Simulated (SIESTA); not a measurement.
The system is GeSe.

```
Se Ge
1.0
    10.79000    0.00000    0.00000
     0.00000    3.82000    0.00000
     0.00000    0.00000    4.38000
Se Ge
4 4
Direct
  0.14800 0.25000 0.50300
  0.64800 0.25000 0.99700
  0.35200 0.75000 0.00300
  0.85200 0.75000 0.49700
  0.87900 0.25000 0.10600
  0.37900 0.25000 0.39400
  0.62100 0.75000 0.60600
  0.12100 0.75000 0.89400
```

Program: SIESTA 5.4.2. Alike in all runs: task band structure; no spin polarisation; cell as given; k mesh 3 × 7 × 6; smearing fermi-dirac 0.05 eV; grid cutoff 800 Ry; energy shift 0.002 Ry.

Task: Order these runs on this cell by their pressure, lowest first.
A. level PBEsol; potentials or basis PseudoDojo 0.4 standard (PBEsol files), DZP (energy shift 0.002 Ry)
B. level RPBE; potentials or basis PseudoDojo 0.4 standard (PBE files), DZP (energy shift 0.002 Ry)
C. level vdW-DF2; potentials or basis PseudoDojo 0.4 standard (PBE files), DZP (energy shift 0.002 Ry)

Result: A (4.0 GPa), B (9.4 GPa), C (14.5 GPa).

Caveats: semicore shells carry a single zeta, which can move pressures by several GPa and volumes by a few percent; the basis of atomic orbitals isn't converged, which shifts pressures, moduli and gaps; the potentials were made for another functional, which shifts forces and pressure (some runs).

Wall time of the runs with 8 atoms in the input: PBEsol band structure, 3.6 min; RPBE band structure, 4.1 min; vdW-DF2 band structure, 5.8 min. They ran on one thread of Arm Neoverse V2. Launch command of the longest: `siesta GeSe.fdf > GeSe.out 2>&1`. The times give a sense of scale, and aren't a controlled comparison. The hosts were shared with other jobs, which can slow a run.
